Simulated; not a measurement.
**Na₃Cd: what symmetry allows forces and stress to be**

```xyz
4
Lattice="-2.5587 2.5587 4.0658 2.5587 -2.5587 4.0658 2.5587 2.5587 -4.0658" Properties=species:S:1:pos:R:3 pbc="T T T"
Na    0.0000    2.5587    2.1010
Na    2.5587    0.0000    2.1010
Na    0.0000    0.0000    4.1700
Cd    0.0000    0.0000   -0.2403
```

The calculation used DFT PBE, scalar-relativistic, plane waves, PAW.

Cutoff 420 eV; k points 10×10×10 on the computed 4-atom cell (Γ-centred); Gaussian smearing, width 0.10 eV; no spin polarisation.

This distorted cell has space group I4mm, with 8 operations.

Question: Without a calculation: in which directions can each atom feel a force?

Answer: A force must be left unchanged by every operation that keeps its atom in place, so it lies in the space that those operations leave fixed. Atoms that the group maps onto each other feel forces of one size.
| atom | site symmetry | operations at the site | equivalent to atom | allowed force (Cartesian) |
| --- | --- | --- | --- | --- |
| Na1 | 2mm. | 4 | 1 | along (0.00, 0.00, 1.00) |
| Na2 | 2mm. | 4 | 1 | along (0.00, 0.00, 1.00) |
| Na3 | 4mm | 8 | 3 | along (0.00, 0.00, 1.00) |
| Cd4 | 4mm | 8 | 4 | along (0.00, 0.00, 1.00) |

That leaves 3 independent force components of 12, tied by 1 condition that the forces sum to zero, so 2 remain. A relaxation in this cell that keeps the symmetry moves the atoms in these directions alone.

Question: And the stress tensor?

Answer: It must be invariant under the point group, which leaves 2 independent components: yz, xz, xy vanish; xx = yy.

Question: Do the computed values obey this?

Answer: Yes. Forces (eV/Å):
```
Na1  0.000  0.000 -0.209
Na2  0.000  0.000 -0.209
Na3  0.000  0.000 -0.036
Cd4  0.000  0.000  0.454
```

Stress (GPa, compression positive, xx yy zz yz xz xy): 2.37 2.37 2.09 0.00 0.00 0.00. The program imposes the same operations on density, forces and stress, so this confirms the analysis and is no independent test of the calculation.

Time and hardware: the PBE single point behind this (4 atoms in its input) took 35 s of wall time on one thread (processor not recorded). Launch command: `dft run input.yaml --threads 1 --pin off --max-ram 1331MiB --backend cpu --events-out ev --progress --plain --runs-dir out`. The program was a development build.
